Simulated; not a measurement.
This script for the program, Python API starts 3 runs on TlPb, space group R-3m. What input does the engine get in each?

Script `tlpb.py`:
```python
'''Keys set on an Input object, for TlPb.'''

from dataclasses import dataclass
import warnings

import dft as az
import pandas as pd


@dataclass
class Settings:
    functional: str = 'lda'
    k_density: float = 5.1
    smearing: str = 'cold'


cfg = Settings()


def main() -> None:
    warnings.simplefilter('ignore', az.DeckWarning)

    lattice = az.Lattice.of(
        (1.743176, 1.006423, 5.813219),
        (-1.743176, 1.006423, 5.813219),
        (0.0, -2.012846, 5.813219),
    )
    sites = [
        ('Tl', (0.5, 0.5, 0.5)),
        ('Pb', (0.0, 0.0, 0.0)),
    ]
    xtal = az.Crystal(lattice=lattice)
    for symbol, position in sites:
        xtal = xtal.atom(symbol, position)

    model = xtal.calculation()
    model = model.functional(cfg.functional)
    model = model.kpoints(density=cfg.k_density)
    model = model.occupations(cfg.smearing, width=50 * az.meV).band_table()
    typed = model.input()
    rows = []
    for value in [2, 5, 10]:
        edited = typed.set(az.key.scf.mixing.ndim, value)
        report = az.Session.from_dict(edited).plan().execute().report
        rows.append((value, report['free_energy_ev'], report['n_iterations'], len(report['eigenvalues_ev'][0]) if 'eigenvalues_ev' in report else 0))
    print(pd.DataFrame(rows, columns=['history', 'F eV', 'iterations', 'bands listed']).round(4).to_string(index=False))


if __name__ == '__main__':
    main()
```

Run 1:
```yaml
crystal:
  lattice:
    - [1.743176, 1.006423, 5.813219]
    - [-1.743176, 1.006423, 5.813219]
    - [0.0, -2.012846, 5.813219]
  atoms:
    - { symbol: Tl, position: [0.5, 0.5, 0.5] }
    - { symbol: Pb, position: [0.0, 0.0, 0.0] }
kpoints:
  mp_grid:
    kspacing: 0.19607843137254904
hamiltonian:
  xc: lda
scf:
  occupations:
    method: cold
    width: 0.05
  mixing:
    ndim: 2
output:
  eigenvalues: true
```

Run 2, against run 1:
```diff
-    ndim: 2
+    ndim: 5
```

Run 3, against run 1:
```diff
-    ndim: 2
+    ndim: 10
```

Output of `python tlpb.py`:
```text
 history        F eV  iterations  bands listed
       2 -22748.9062           7            18
       5 -22748.9062           6            18
      10 -22748.9062           6            18
```

Absolute energies stand on the zero of these potentials, so only differences at equal settings mean something. A total without «per atom» is that of the whole cell that was run. Spin-orbit coupling, which matters for elements this heavy, is left out. The structure comes from a database of computed cells and needn't be a stable or known phase. Timing: 22 s on 1 thread of Arm Neoverse V1, with other jobs on the host, peak memory 0.52 GiB.
